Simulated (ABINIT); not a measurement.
# TiRh: equation of state with PBEsol

TiRh:

```
Rh Ti
1.0
     2.98800    0.00000    0.00000
     0.00000    2.98800    0.00000
     0.00000    0.00000    3.35000
Rh Ti
1 1
Direct
  0.00000 0.00000 0.00000
  0.50000 0.50000 0.50000
```

* Program: ABINIT 10.8.3 (patched build)
* Task: equation of state
* Functional: PBEsol
* Potentials or basis: PseudoDojo NC SR PBEsol v0.4.1 standard
* Cutoff: 1197 eV
* k mesh: 9 × 9 × 8
* Occupations: fermi-dirac, width 0.05 eV
* Spin: no spin polarisation

```yaml
Equilibrium_volume: 14.46 Å³/atom
Bulk_modulus_at_fixed_shape_and_positions: 210 GPa
Pressure_derivative_of_the_bulk_modulus: 4.4
```

Energy against volume, from the lowest point:
| volume (Å³/atom) | energy (meV/atom) |
| --- | --- |
| 14.057 | 7.12 |
| 14.356 | 0.00 |
| 14.656 | 1.28 |
| 14.955 | 10.08 |
| 15.254 | 25.60 |
| 15.553 | 47.13 |
| 15.852 | 74.02 |

Run time: 22 min on 1 thread of Intel(R) Xeon(R) Platinum 8259CL CPU @ 2.50GHz (Skylake/Cascade Lake) (shared host), peak memory 0.16 GiB.

Caveat: pressures at fixed basis lie under the slope of the energies; the cell was scaled at fixed shape and fractional positions, which overstates the stiffness of a crystal with free parameters, most of all of layers and chains.
